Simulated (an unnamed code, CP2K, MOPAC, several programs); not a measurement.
Energy against volume for a 10-atom cell of Cs2NaYF6 started from a crystallographic database, at fixed shape and fractional coordinates, computed by several methods (PBE and r2SCAN, where shown, with plane waves in the unnamed code); the cell shown is that of r2SCAN. With free coordinates or axes held, a curve is too stiff, and on another method's shape its minimum isn't the method's own volume. Space group Fm-3m (No. 225), cubic; conventional cell a = 9.027 Å, 18.39 Å³ an atom. Around Cs lie 12 F at 3.19 Å; around Na lie 6 F at 2.34 Å; around Y lie 6 F at 2.18 Å; around F lie 1 Y at 2.18 Å and 1 Na at 2.34 Å and 4 Cs at 3.19 Å. The values are computed, spin-unpolarised, and not measurements. Energies count from each curve's lowest point; fits are third-order Birch-Murnaghan.

```cif
data_structure
_symmetry_space_group_name_H-M 'Fm-3m'
_symmetry_Int_Tables_number 225
_cell_length_a 9.0268
_cell_length_b 9.0268
_cell_length_c 9.0268
_cell_angle_alpha 90.000
_cell_angle_beta 90.000
_cell_angle_gamma 90.000
_cell_volume 735.52
loop_
_atom_site_label
_atom_site_type_symbol
_atom_site_symmetry_multiplicity
_atom_site_Wyckoff_symbol
_atom_site_fract_x
_atom_site_fract_y
_atom_site_fract_z
_atom_site_occupancy
Cs1 Cs 8 c 0.25000 0.75000 0.75000 1
Na1 Na 4 b 0.50000 0.00000 0.00000 1
Y1 Y 4 a 0.00000 0.00000 0.00000 1
F1 F 24 e 0.24109 0.00000 0.00000 1
```

Q: PBE/DZVP (CP2K), on the shape of the cell shown, gives
```csv
V (Å³/atom),E (meV/atom)
16.181,93.26
17.285,29.98
18.388,3.23
19.491,0.00
20.595,14.89
```
What equilibrium volume and bulk modulus follow?

A: V₀ = 19.07 Å³ an atom and B₀ = 49 GPa.

Q: PBE/SZV (CP2K), on the shape of the cell shown, gives
```
V (Å³/atom)  E (meV/atom)
     16.181        143.74
     17.285         56.74
     18.388         13.83
     19.491          0.00
     20.595          8.25
```
What equilibrium volume and bulk modulus follow?

A: V₀ = 19.57 Å³ an atom and B₀ = 53 GPa.

Q: PM7 (MOPAC), on the shape of the cell shown, as a cluster of 40 atoms at the zone centre, gives

| V (Å³/atom) | E (meV/atom) |
| --- | --- |
| 16.181 | 41.26 |
| 17.285 | 0.00 |
| 18.388 | 3.78 |
| 19.491 | 36.96 |
| 20.595 | 91.41 |

What equilibrium volume and bulk modulus follow?

A: V₀ = 17.72 Å³ an atom and B₀ = 88 GPa.

light PBE (260 eV and a coarse mesh), on the shape of the cell shown:

| V (Å³/atom) | E (meV/atom) |
| --- | --- |
| 16.917 | 50.94 |
| 17.652 | 0.00 |
| 18.388 | 2.03 |
| 19.124 | 125.38 |
| 19.859 | 51.13 |
| 20.595 | 88.15 |

The points scatter about the fit by more than 0.3 meV an atom, since at so low a cutoff the number of plane waves jumps with the volume, so no fit is quoted.

r2SCAN, on the shape of its own relaxed cell:
```
V (Å³/atom)  E (meV/atom)
     17.285         13.49
     17.836          3.22
     18.388          0.00
     18.940          2.77
     19.491         10.54
```
V₀ = 18.39 Å³ an atom and B₀ = 57 GPa.

Wall-clock times, where recorded: PBE single point in the unnamed code (6 runs, 10 atoms), 0.71 to 1.2 s each on 2 threads; r2SCAN single point in the unnamed code (5 runs, 10 atoms), 4.9 to 5.1 s each on 2 threads. They ran on Arm Neoverse V2. The times give a sense of scale, and aren't a controlled comparison. The hosts were shared, and the unnamed code was a development build.
